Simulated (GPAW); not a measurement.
Runs of GPAW 26.7.0 on ScF3. The structure is cubic, space group Pm-3m (No. 221). Conventional cell: a = 4.012 Å, b = 4.012 Å, c = 4.012 Å, α = 90.00°, β = 90.00°, γ = 90.00°. Sc (site symmetry m-3m) is surrounded by 6 F at 2.01 Å. F (site symmetry 4/mmm) has 2 Sc at 2.01 Å as nearest neighbours. 

| task | level | potentials or basis | U | k mesh | cutoff (eV) | smearing | response ecut | response k mesh | response bands | kernels | coarser k mesh | gap on the mesh (eV) | pressure (GPa) | V0 of scaled cells (Å³/atom) | B0 (GPa) |
| --- | --- | --- | --- | --- | --- | --- | --- | --- | --- | --- | --- | --- | --- | --- | --- |
| dielectric tensor | LDA+U | the program's PAW data sets (release 1.2.1) made for this functional, pw | Sc d U = 3.5 eV | 6 × 6 × 6 | 650 | fermi-dirac 0.001 eV | 100 eV | 17 × 17 × 17 | 48 | ["RPA", "Bootstrap", "ALDA_X"] | 12 × 12 × 12 | 7.30 | - | - | - |
| band structure | LDA | the program's PAW data sets (release 1.2.1) made for this functional, newer versions, pw | - | 6 × 6 × 6 | 800 | fermi-dirac 0.05 eV | - | - | - | - | - | 6.20 | -3.8 | - | - |
| band structure | PBEsol+U | PAW data sets generated in the run's folder for this functional, pw | Sc d U = 8 eV | 7 × 7 × 7 | 800 | fermi-dirac 0.05 eV | - | - | - | - | - | 7.69 | 7.6 | - | - |
| equation of state | PBEsol+D4 | PAW data sets generated in the run's folder for this functional, pw | - | 6 × 6 × 6 | 800 | fermi-dirac 0.05 eV | - | - | - | - | - | - | - | 16.21 | (c) |
| dielectric tensor | LDA | the program's PAW data sets (release 1.2.1) made for this functional, pw | - | 6 × 6 × 6 | 600 | fermi-dirac 0.001 eV | 80 eV | 15 × 15 × 15 | 56 | ["RPA", "Bootstrap", "LR0.2"] | 11 × 11 × 11 | 6.20 | - | - | - |
| equation of state | PBEsol | PAW data sets generated in the run's folder for this functional, pw | - | 7 × 7 × 7 | 800 | fermi-dirac 0.05 eV | - | - | - | - | - | - | - | 16.31 | 97 |
| band structure | LDA+U | the program's PAW data sets (release 1.2.1) made for this functional, pw | Sc d U = 4.5 eV | 6 × 6 × 6 | 800 | fermi-dirac 0.05 eV | - | - | - | - | - | 7.47 | (b) | - | - |
| band structure | PBEsol+U | PAW data sets generated in the run's folder for this functional, pw | Sc d U = 2 eV | 7 × 7 × 7 | 800 | fermi-dirac 0.05 eV | - | - | - | - | - | 6.93 | (a) | - | - |

Alike in all rows: no spin polarisation; cell as given.

Problem. Fill in the values left out.

Solution. (a) 1.4; (b) -0.3; (c) 98.

Caveats: the long-wavelength limit can be off by several per cent where d states take part (some runs); an odd mesh through Γ misses points on the zone boundary, where band edges often lie (some runs); response on these states lacks terms of the Hamiltonian (some runs).

Not every run made on this cell is shown here.

Cost: 8 timed runs behind this (inputs of 4 atoms) needed 2.8 to 16 min of wall time each (median 3.1 min), on one thread of various AMD EPYC, Arm Neoverse and Intel Xeon processors. Of these: LDA band structure, 2.8 min; PBEsol+U band structure (2 runs), 2.8 to 3 min each; LDA+U band structure, 3 min; PBEsol+D4 equation of state, 3.1 min; PBEsol equation of state, 3.8 min. Each time covers all that its run computed. The hosts were shared, so the times are rough.
